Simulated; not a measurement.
A relaxation computed with an electronic-structure code, from input to last step.

```yaml
crystal:
  lattice:
    - [4.8107193681, -2.1438132062, 0.0049651071]
    - [4.8107193681, 2.1438132062, 0.0049651071]
    - [-1.8107995689, 0.0, 5.7774058768]
  atoms:
    - { symbol: Ti, position: [0.0, 0.0, 0.5] }
    - { symbol: Ti, position: [0.3378017798, 0.3378017798, 0.1735787624] }
    - { symbol: Ti, position: [0.6621982202, 0.6621982202, 0.8264212376] }
    - { symbol: Ti, position: [0.3530206065, 0.3530206065, 0.6767879594] }
    - { symbol: Ti, position: [0.6469793935, 0.6469793935, 0.3232120406] }
    - { symbol: O, position: [0.1742204915, 0.1742204915, 0.3497816684] }
    - { symbol: O, position: [0.8257795085, 0.8257795085, 0.6502183316] }
    - { symbol: O, position: [0.1755096569, 0.1755096569, 0.8291118336] }
    - { symbol: O, position: [0.8244903431, 0.8244903431, 0.1708881664] }
    - { symbol: O, position: [0.5, 0.5, 0.0] }
basis:
  ecutwfc: 420
kpoints:
  mp_grid: { grid: [10, 10, 6] }
hamiltonian:
  xc: pbe
scf:
  occupations: { method: gaussian, width: 0.1 }
output:
  forces: true
  stress: true
  eigenvalues: true
relax:
  adjacent_minimum: "off"
  f_tol: 0.01
  max_steps: 30
  cell: { stress_tol: 0.1, fix: [volume] }
```

```bash
dft run input.yaml --threads 2 --pin off --max-ram 5120MiB --backend cpu --events-out ev --progress --plain --runs-dir out
```

All numbers below come from DFT PBE, scalar-relativistic, plane waves, PAW.

The volume is held at 1.1 times that of the relaxed cell.

Of 5 frames 4 are shown, positions in Å and forces in eV/Å; the SCF threshold varies from step to step. Steps run on the plane waves of an earlier cell, with a Pulay correction in the pressure. The basis is chosen afresh for the last frame, the zero of the energies, and at times for earlier ones too; energy and pressure step there, also at an unchanged geometry.

```xyz
10
Lattice="4.8107 -2.1438 0.0050 4.8107 2.1438 0.0050 -1.8108 0.0000 5.7774" Properties=species:S:1:pos:R:3:forces:R:3 pbc="T T T" step=1 free_energy_over_end_meV_per_atom=0.65 pressure_GPa=-15.55
Ti   -0.9054    0.0000    2.8887    0.0000    0.0000    0.0000
Ti    2.9358    0.0000    1.0062    0.0076    0.0000   -0.0246
Ti    4.8748    0.0000    4.7811   -0.0076    0.0000    0.0246
Ti    2.1710    0.0000    3.9136   -0.0313    0.0000    0.0849
Ti    5.6396    0.0000    1.8738    0.0313    0.0000   -0.0849
O     1.0429    0.0000    2.0226    0.0597    0.0000    0.1151
O     6.7678    0.0000    3.7648   -0.0597    0.0000   -0.1151
O     0.1873    0.0000    4.7919    0.1491    0.0000   -0.0713
O     7.6233    0.0000    0.9955   -0.1491    0.0000    0.0713
O     4.8107    0.0000    0.0050    0.0000    0.0000    0.0000
10
Lattice="4.8084 -2.1413 0.0042 4.8084 2.1413 0.0042 -1.8109 0.0000 5.7874" Properties=species:S:1:pos:R:3:forces:R:3 pbc="T T T" step=2 free_energy_over_end_meV_per_atom=0.09 pressure_GPa=-15.23
Ti   -0.9054    0.0000    2.8937    0.0000    0.0000    0.0000
Ti    2.9324    0.0000    1.0053    0.0072    0.0000    0.0214
Ti    4.8734    0.0000    4.7903   -0.0072    0.0000   -0.0214
Ti    2.1767    0.0000    3.9226   -0.0227    0.0000    0.0316
Ti    5.6292    0.0000    1.8731    0.0227    0.0000   -0.0316
O     1.0475    0.0000    2.0381    0.0249    0.0000    0.0289
O     6.7584    0.0000    3.7575   -0.0249    0.0000   -0.0289
O     0.1997    0.0000    4.7924    0.0545    0.0000   -0.0107
O     7.6062    0.0000    1.0033   -0.0545    0.0000    0.0107
O     4.8084    0.0000    0.0042    0.0000    0.0000    0.0000
10
Lattice="4.8092 -2.1402 0.0022 4.8092 2.1402 0.0022 -1.8136 0.0000 5.7899" Properties=species:S:1:pos:R:3:forces:R:3 pbc="T T T" step=3 free_energy_over_end_meV_per_atom=0.00 pressure_GPa=-15.09
Ti   -0.9068    0.0000    2.8950    0.0000    0.0000    0.0000
Ti    2.9338    0.0000    1.0083    0.0038    0.0000    0.0178
Ti    4.8711    0.0000    4.7860   -0.0038    0.0000   -0.0178
Ti    2.1760    0.0000    3.9255    0.0020    0.0000    0.0007
Ti    5.6289    0.0000    1.8689   -0.0020    0.0000   -0.0007
O     1.0498    0.0000    2.0434    0.0055    0.0000   -0.0072
O     6.7551    0.0000    3.7509   -0.0055    0.0000    0.0072
O     0.2046    0.0000    4.7930    0.0032    0.0000    0.0010
O     7.6004    0.0000    1.0013   -0.0032    0.0000   -0.0010
O     4.8092    0.0000    0.0022    0.0000    0.0000    0.0000
10
Lattice="4.8094 -2.1399 0.0009 4.8094 2.1399 0.0009 -1.8152 0.0000 5.7910" Properties=species:S:1:pos:R:3:forces:R:3 pbc="T T T" step=5 free_energy_over_end_meV_per_atom=0.00 pressure_GPa=-15.08
Ti   -0.9076    0.0000    2.8955    0.0000    0.0000    0.0000
Ti    2.9346    0.0000    1.0100    0.0022    0.0000    0.0078
Ti    4.8691    0.0000    4.7829   -0.0022    0.0000   -0.0078
Ti    2.1753    0.0000    3.9255    0.0047    0.0000   -0.0034
Ti    5.6284    0.0000    1.8674   -0.0047    0.0000    0.0034
O     1.0500    0.0000    2.0432    0.0013    0.0000   -0.0044
O     6.7537    0.0000    3.7497   -0.0013    0.0000    0.0044
O     0.2048    0.0000    4.7936   -0.0030    0.0000   -0.0002
O     7.5989    0.0000    0.9993    0.0030    0.0000    0.0002
O     4.8094    0.0000    0.0009    0.0000    0.0000    0.0000
```

The run took 110 s on 2 threads of Intel(R) Xeon(R) Platinum 8488C (Sapphire Rapids), with other jobs on the host, peak memory 1.1 GiB.

Spin polarisation was left out, and a magnetic state may lie lower.